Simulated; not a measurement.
## Cd2TeSe: the effect of functional

Crystal: Cd2TeSe.

```
Te Cd Se
1.0
     4.49985    0.00000    0.00000
     0.00000    4.49985    0.00000
     0.00000    0.00000    6.32643
Te Cd Se
1 2 1
Direct
  0.00000 0.00000 0.50000
  0.00000 0.50000 0.23232
  0.50000 0.00000 0.76768
  0.50000 0.50000 0.00000
```

The cell comes from a database or a generator and needn't be the stable form of this composition.

Alike in all runs:

| Item | Value |
| --- | --- |
| Program | unnamed code |
| Task | band structure |
| Potentials or basis | all-electron LAPW, scalar-relativistic |
| Cutoff | 239 eV (chosen from the basis error) |
| Basis error allowed | 0.002 eV/atom |
| k mesh | 6 × 6 × 4 |
| Occupations | fermi-dirac, width 0.05 eV |
| Spin | no spin polarisation |

| functional | gap on the mesh (eV) | pressure (GPa) | largest force (eV/Å) |
| --- | --- | --- | --- |
| LDA | 0.20 | -3.0 | 0.03 |
| PBEsol | ? | ? | ? |
| r2SCAN | 0.93 | -0.1 | 0.01 |

**Question.** What does the run with functional PBEsol give?

**Answer.** gap on the mesh 0.34 eV; pressure -1.3 GPa; largest force 0.02 eV/Å.

Caveats: spin-orbit coupling is left out, which moves the levels of the heavy elements.

Runs at the PBE level aren't shown here.

Wall time of the runs with 4 atoms in the input: LDA band structure, 72 s; PBEsol band structure, 73 s; r2SCAN band structure, 75 s. They ran on 2 threads of Arm Neoverse V1. The times give a sense of scale, and aren't a controlled comparison. The hosts were shared with other jobs. The program was a development build.
